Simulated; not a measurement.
# SrClF: energy from the work of forces and stress

```xyz
6
Lattice="4.1259 0.0000 0.0000 0.0000 4.1259 0.0000 0.0000 0.0000 6.9579" Properties=species:S:1:pos:R:3 pbc="T T T"
Sr    2.0629    0.0000    1.4020
Sr    0.0000    2.0629    5.5559
Cl    2.0629    0.0000    4.4732
Cl    0.0000    2.0629    2.4847
F     0.0000    0.0000    0.0000
F     2.0629    2.0629    0.0000
```

Theory: DFT PBEsol, scalar-relativistic, plane waves, PAW.

Settings: cutoff 420 eV, Γ-centred mesh 6×6×4 on the computed 6-atom cell, Gaussian smearing of 0.02 eV; no spin polarisation.

At the start the stress (GPa, compression positive, xx yy zz yz xz xy) is -1.52 -1.52 -1.38 0.00 0.00 0.00 and the forces (eV/Å) are Sr1 (0.00, 0.00, -0.10); Sr2 (0.00, 0.00, 0.10); Cl3 (0.00, 0.00, 0.03); Cl4 (0.00, 0.00, -0.03); F5 (0.00, 0.00, 0.00); F6 (0.00, 0.00, 0.00). Each variant moves atoms by u and then strains the cell by ε, so an atom ends at (r + u)(1 + ε); shears are tensor components, each standing twice in ε. The starting volume is 118.44 Å³.

Variant 1: strain (xx yy zz yz xz xy, %) 0.16 -3.83 0.86 0.71 -3.00 -2.80, moves (Å) Sr1 (0.117, 0.058, 0.121); Sr2 (0.225, -0.157, -0.080); Cl3 (0.022, 0.135, -0.004); Cl4 (-0.100, -0.210, -0.190); F5 (0.073, 0.086, 0.016); F6 (-0.336, 0.088, 0.138). There the stress is 6.30 5.81 3.12 0.68 2.94 4.15 GPa and the forces (eV/Å) are Sr1 (-1.36, -1.14, -1.18); Sr2 (-1.11, 0.84, -0.36); Cl3 (0.06, -0.57, -0.05); Cl4 (1.23, 1.52, 1.21); F5 (-0.56, -0.73, -0.16); F6 (1.74, 0.08, 0.55).

Variant 2: strain (xx yy zz yz xz xy, %) -3.66 -3.09 -2.31 -0.28 1.00 -0.83, moves (Å) Sr1 (0.013, -0.049, 0.125); Sr2 (0.028, -0.052, -0.054); Cl3 (-0.113, 0.055, -0.013); Cl4 (-0.068, 0.122, -0.007); F5 (0.012, -0.194, -0.076); F6 (0.129, 0.118, 0.025). There the stress is 5.48 5.29 4.48 0.78 -1.14 0.43 GPa and the forces (eV/Å) are Sr1 (-0.13, 0.63, -0.93); Sr2 (-0.03, -0.20, 0.26); Cl3 (0.43, -0.13, -0.03); Cl4 (0.18, -0.55, 0.18); F5 (0.21, 1.23, 0.54); F6 (-0.67, -0.97, -0.02).

Variant 3: strain (xx yy zz yz xz xy, %) 0.33 0.33 -2.67 0.00 0.00 0.00, moves (Å) Sr1 (0.000, 0.000, -0.429); Sr2 (0.000, 0.000, 0.429); Cl3 (0.000, 0.000, -0.062); Cl4 (0.000, 0.000, 0.062). There the stress is 10.49 10.49 1.45 0.00 0.00 0.00 GPa and the forces (eV/Å) are Sr1 (0.00, 0.00, 3.66); Sr2 (0.00, 0.00, -3.66); Cl3 (0.00, 0.00, 0.93); Cl4 (0.00, 0.00, -0.93); F5 (0.00, 0.00, 0.00); F6 (0.00, 0.00, 0.00).

Variant 4: strain (xx yy zz yz xz xy, %) 1.03 1.03 10.04 0.00 0.00 0.00, moves (Å) Sr1 (0.000, 0.000, 0.173); Sr2 (0.000, 0.000, -0.173); Cl3 (0.000, 0.000, 0.010); Cl4 (0.000, 0.000, -0.010). There the stress is -4.84 -4.84 -10.04 0.00 0.00 0.00 GPa and the forces (eV/Å) are Sr1 (0.00, 0.00, -1.83); Sr2 (0.00, 0.00, 1.83); Cl3 (0.00, 0.00, -0.16); Cl4 (0.00, 0.00, 0.16); F5 (0.00, 0.00, 0.00); F6 (0.00, 0.00, 0.00).

Task: Estimate each change of free energy from forces and stresses by the trapezoid rule along the path (r + tu)(1 + tε), t from 0 to 1, and compare with the computed change.

Result: The derivative of the energy along the path is −F·u(1 + tε) for the atoms and −V σ(1 + tε)⁻¹ : ε for the cell, with F, σ and V taken at t (σ positive in compression; 1 eV/Å³ = 160.2 GPa). Averaging t = 0 and t = 1 gives, in meV per atom:
```json
{"variant": "1", "work on atoms": "170.8", "work on cell": "34.3", "sum": "205.1", "computed": "182.9"}
{"variant": "2", "work on atoms": "63.3", "work on cell": "21.0", "sum": "84.3", "computed": "73.6"}
{"variant": "3", "work on atoms": "256.9", "work on cell": "-3.4", "sum": "253.5", "computed": "266.2"}
{"variant": "4", "work on atoms": "61.1", "work on cell": "80.7", "sum": "141.7", "computed": "146.2"}
```

The rule is exact for a quadratic energy surface and overshoots a term ct³ by c/2, so the difference between the last two columns measures the net anharmonic part along the path (terms of opposite sign can cancel, and the finite basis adds a little): 3 to 15 % here.

Timing: 5 timed runs behind this (PBEsol single point; inputs of 6 atoms) took 5.1 to 20 s of wall time each (median 7.2 s), on one thread (processor not recorded). The program was a development build.
